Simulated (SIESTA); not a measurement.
Crystal: NiO2.

```
Ni O
1.0
     2.43770   -1.40705    0.00000
     2.43770    1.40705    0.00000
    -1.60732    0.00000    4.52531
Ni O
1 2
Direct
  0.00000 0.00000 0.00000
  0.26200 0.26200 0.76900
  0.73800 0.73800 0.23100
```

```yaml
Program: SIESTA 5.4.2
Task: relaxation of cell and atoms
Functional: PBEsol
Potentials_or_basis: PseudoDojo 0.4 standard (PBEsol files)
Basis: DZP (energy shift 0.003 Ry; two zetas on semicore shells)
Grid_cutoff: 800 Ry
Energy_shift: 0.003 Ry
k_mesh: 8 × 8 × 4
Occupations: fermi-dirac, width 0.05 eV
Spin: collinear spin, ferromagnetic start
Starting_moments: "[1.0, 0.0, 0.0] μB"
```

At the start: pressure -16.2 GPa; volume 10.35 Å³/atom.

Task: How do energy, volume and symmetry change on relaxing?

Result: Over 18 steps the energy falls by 70.2 meV/atom and the volume is 9.77 Å³/atom (-5.5 %); space group R-3m (No. 166, to 0.05 Å); moment 0.00 μB per cell.

The path:
| step | energy change (eV) | largest force (eV/Å) | pressure (GPa) | volume (Å³) |
| --- | --- | --- | --- | --- |
| 1 | 0.0000 | 1.7700 | -16.17 | 31.04 |
| 2 | -0.1241 | 1.1641 | -11.25 | 30.80 |
| 3 | -0.2017 | 0.2968 | -0.65 | 30.36 |
| 4 | -0.1759 | 0.7058 | -6.67 | 30.54 |
| 5 | -0.2067 | 0.1398 | -1.59 | 30.32 |
| 6 | -0.2080 | 0.0473 | -0.99 | 30.29 |
| 7 | -0.2077 | 0.1239 | -0.59 | 30.14 |
| 8 | -0.2080 | 0.1314 | 1.10 | 30.00 |
| 9 | -0.2084 | 0.0966 | 0.54 | 30.09 |
| 10 | -0.2081 | 0.0242 | -0.75 | 30.30 |
| 11 | -0.2069 | 0.0852 | -1.61 | 30.42 |
| 12 | -0.2045 | 0.1360 | -3.01 | 30.52 |
| 13 | -0.2104 | 0.0056 | 0.15 | 29.57 |
| 14 | -0.2105 | 0.0101 | -0.51 | 29.52 |
| 15 | -0.2106 | 0.0158 | -0.33 | 29.43 |
| 16 | -0.2103 | 0.0092 | -0.61 | 29.62 |
| 17 | -0.2107 | 0.0008 | 0.06 | 29.32 |
| 18 | -0.2107 | 0.0009 | 0.05 | 29.32 |

Final structure:
```yaml
crystal:
  lattice:
    - [2.41484, -1.39432, -0.00345]
    - [2.41484, 1.39432, -0.00345]
    - [-1.59865, 0.00000, 4.35640]
  atoms:
    - { symbol: Ni, position: [0.00000, 0.00000, 0.00000] }
    - { symbol: O, position: [0.26076, 0.26076, 0.78157] }
    - { symbol: O, position: [0.73924, 0.73924, 0.21843] }
```

Caveat: short orbitals over semicore shells can move pressures by several GPa; the basis of atomic orbitals isn't converged, which shifts pressures, moduli and gaps.

Cost: the PBEsol cell relaxation behind this (3 atoms in its input) took 10 min of wall time on one thread of Arm Neoverse V2. Command: `siesta NiO2.fdf > NiO2.out 2>&1`. The host was shared, so the time is rough.
